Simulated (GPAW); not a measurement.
The system is Ca.

```
Ca
1.0
    -2.24000    2.24000    2.24000
     2.24000   -2.24000    2.24000
     2.24000    2.24000   -2.24000
Ca
1
Direct
  0.00000 0.00000 0.00000
```

This isn't the form of Ca at room conditions, which is fcc.

- Program: GPAW 26.7.0
- Task: relaxation of cell and atoms
- Functional: PBE
- Potentials or basis: GPAW PAW data sets (gpaw-data 1.2.1)
- Cutoff: 600 eV
- Basis: pw
- k mesh: 8 × 8 × 8
- Occupations: fermi-dirac, width 0.05 eV
- Spin: no spin polarisation

At the start: pressure -0.9 GPa; volume 44.96 Å³/atom.

Q: Where does the relaxation end?

A: Over 3 steps the energy falls by 7.2 meV/atom and the volume is 42.27 Å³/atom (-6.0 %); space group Im-3m (No. 229, to 0.05 Å).

Step by step:
```csv
step,energy change (eV),largest force (eV/Å),pressure (GPa),volume (Å³)
1,0.0000,0.0000,-0.93,44.96
2,-0.0025,0.0000,-0.77,44.46
3,-0.0072,0.0000,0.02,42.27
```

Final structure:
```cif
data_structure
_symmetry_space_group_name_H-M 'P 1'
_symmetry_Int_Tables_number 1
_cell_length_a 3.8008
_cell_length_b 3.8008
_cell_length_c 3.8008
_cell_angle_alpha 109.471
_cell_angle_beta 109.471
_cell_angle_gamma 109.471
_cell_volume 42.27
loop_
_atom_site_label
_atom_site_type_symbol
_atom_site_fract_x
_atom_site_fract_y
_atom_site_fract_z
_atom_site_occupancy
Ca1 Ca 0.00000 0.00000 0.00000 1
```

Caveat: the real-space grid changes only in steps as the cell moves.

The PBE cell relaxation behind this took 25 s of wall time on one thread of AMD EPYC 7R43 (Zen 3). The host was shared, so the time is rough.
